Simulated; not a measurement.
La3Si2S8I — La-139 nuclear quadrupole resonance

Cell: a refined structure from the COD, ions relaxed with PBE at fixed cell.

Space group C2/c (No. 15); a = 16.1100, b = 7.9175, c = 10.9310 Å, β = 97.94°.

```csv
site,Wyckoff,site symmetry,x,y,z
La1,8f,1,0.1978,0.1208,0.1803
La5,4e,2,0.5000,0.0938,0.2500
Si,8f,1,0.6599,0.9630,0.5303
S11,8f,1,0.6449,0.7561,0.6481
S15,8f,1,0.7815,0.0690,0.5856
S19,8f,1,0.5684,0.1528,0.5439
S23,8f,1,0.6500,0.8985,0.3404
I,4e,2,0.5000,0.4864,0.7500
```

One atom of each set is listed; the run and its k-mesh use a cell of 28 atoms with edges of 8.98, 8.98, 10.93 Å.

Computed with an electronic-structure code: DFT, PBE, plane waves and PAW, scalar-relativistic, 420 eV cutoff, Γ-centred 4×4×3 k-points, Fermi–Dirac smearing 0.02 eV.

La-139: I = 7/2, Q = 206.0 mb (year-2017 value). Static lattice, zero field.

(1) At which frequencies do the La-139 NQR lines lie?

Answers

(1) For I = 7/2 and η = 0 the lines are |C_Q|/14 times 1, 2 and 3; η shifts the lowest up most. At large η the states mix, and weaker lines appear at sums of the main ones; lines under 5 % of the strongest are left out.

```json
{"site": "La1", "atoms": "4", "V_zz (10²¹ V/m²)": "-6.86", "C_Q (MHz)": "-34.2", "η": "0.88", "line frequencies (MHz)": "4.50, 5.95, 6.71"}
{"site": "La5", "atoms": "2", "V_zz (10²¹ V/m²)": "-11.01", "C_Q (MHz)": "-54.8", "η": "0.38", "line frequencies (MHz)": "5.59, 7.39, 11.6, 13.0"}
```

Without spin–orbit coupling the gradients at and beside I can be off by some per cent, at some sites by more.

Time and hardware: the run behind this (28 atoms in its input) took 5.2 min of wall time on one thread of Intel Xeon Platinum 8488C (Sapphire Rapids), with a peak memory of 1.9 GiB. The command was `dft run input.yaml --threads 1 --pin off --max-ram 3072MiB --backend cpu --events-out ev --progress --plain --runs-dir out`. The host was shared with other jobs. The program was a development build.
